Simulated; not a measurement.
# Te as a substitutional atom in several crystals

Calculated with a plane-wave PAW code (scalar-relativistic, PAW set soft_2), not measured. Atoms are relaxed in small periodic supercells at the host's cell. Formation energies are those of the neutral defect, with atoms from and to the elements' standard states and no corrections; they are left out where an element with a U changes, an open 4f shell is known to end too high at times, atoms moved far or the cell holds a carrier in a band. Distances are those to the atoms of the nearest element, out to 1.25 times the shortest (mean and range); atoms of other elements can lie among them. They are left out where the atom moved off its site or the cell is too small to hold the shell. Moments under 0.05 μB aren't shown.

```csv
host,gap of the host (eV),method,host atoms,formation energy (eV),"nearest element, host → defect (Å)",notes
"Al2O3 (group 167), on O",6.0,PBEsol,40,14.92,4 Al: 1.92 (1.86 to 1.97) → 2.27 (2.23 to 2.32),–
"Al2O3 (group 167), on O",5.9,PBE,40,14.64,4 Al: 1.93 (1.87 to 1.99) → 2.29 (2.25 to 2.33),–
"SiO2 (group 122), on O",5.8,PBEsol,24,–,–,a
"SiO2 (group 122), on O",5.7,PBE,24,–,–,a
"HfSiO4 (group 141), on O",5.4,PBEsol,36,–,–,a
"HfSiO4 (group 141), on O",5.3,PBE,36,–,–,a
"ZrSiO4 (group 141), on O",4.7,PBEsol,36,–,–,a
"MgO (group 225), on O",4.6,PBEsol,32,12.51,6 Mg: 2.11 → 2.36,–
```

Notes: a, atoms moved by 0.8 Å or more, so the name tells the start and not the end, and no energy is given.

Caveats: atoms kept the symmetry of the start, so a distorted state could lie lower; small cells.

Time and hardware: 35 of the runs behind this took 0.62 s to 2.4 min of wall time each (median 7.6 s), on 8 threads of Arm Neoverse V1 or Arm Neoverse V2. For example: PBE single point (3 runs, 24 to 40 atoms), 1.2 to 5.1 s each; PBE cell relaxation (4 runs, 6 to 12 atoms), 3.4 to 13 s each; PBEsol phonon run, 33 s; PBE relaxation (3 runs, 24 to 40 atoms), 31 s to 2.4 min each. Each time covers all that its run computed. The machines were shared with other jobs. The program was a development build.
